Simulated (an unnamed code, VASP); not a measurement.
**One calculation of CsH, two programs**

```
CELL_PARAMETERS angstrom
0.00000 3.25053 3.25053
3.25053 0.00000 3.25053
3.25053 3.25053 0.00000
ATOMIC_POSITIONS crystal
Cs 0.00000 0.00000 0.00000
H 0.50000 0.50000 0.50000
```

Change from the starting cell: volume scaled by 1.06.

Alike in both runs: task single point; functional PBE; k mesh 7 × 7 × 7; occupations fermi-dirac, width 0.05 eV; no spin polarisation.

|  | VASP | unnamed code |
| --- | --- | --- |
| version | VASP 6.6.1 | unnamed code |
| potentials or method | VASP PAW PBE potentials, release 64 (Cs_sv, H) | unnamed-code PAW |
| plane-wave cutoff (eV) | 520 | 420 |
| valence electrons in the cell | 10 | 10 |

The unnamed code gave:

| Quantity | Value |
| --- | --- |
| gap on the k mesh at the Fermi level (eV) | 2.62 |
| least direct gap on the mesh (eV) | 2.62 |
| pressure (GPa) | -0.3 |

Question: Estimate VASP's values.

Answer: gap on the k mesh at the Fermi level (eV): 2.61; least direct gap on the mesh (eV): 2.61; pressure (GPa): -0.3.

Caveats: spin-orbit coupling is left out, which moves the levels of the heavy elements; an odd mesh through Γ misses points on the zone boundary, where band edges often lie (VASP); odd divisions of the mesh miss points on the zone boundary, where band edges often lie, so the gap on the mesh can be too wide (unnamed code).

Run times:

- unnamed code: 0.67 s of wall time on 2 threads of an Arm Neoverse V1, started by `dft run input.yaml --threads 2 --pin off --max-ram 5120MiB --backend cpu --events-out ev --progress --plain --runs-dir out`.

Each run was timed once on a host shared with other jobs, which can slow it. A run may also have computed things that aren't shown. The unnamed code was a development build.
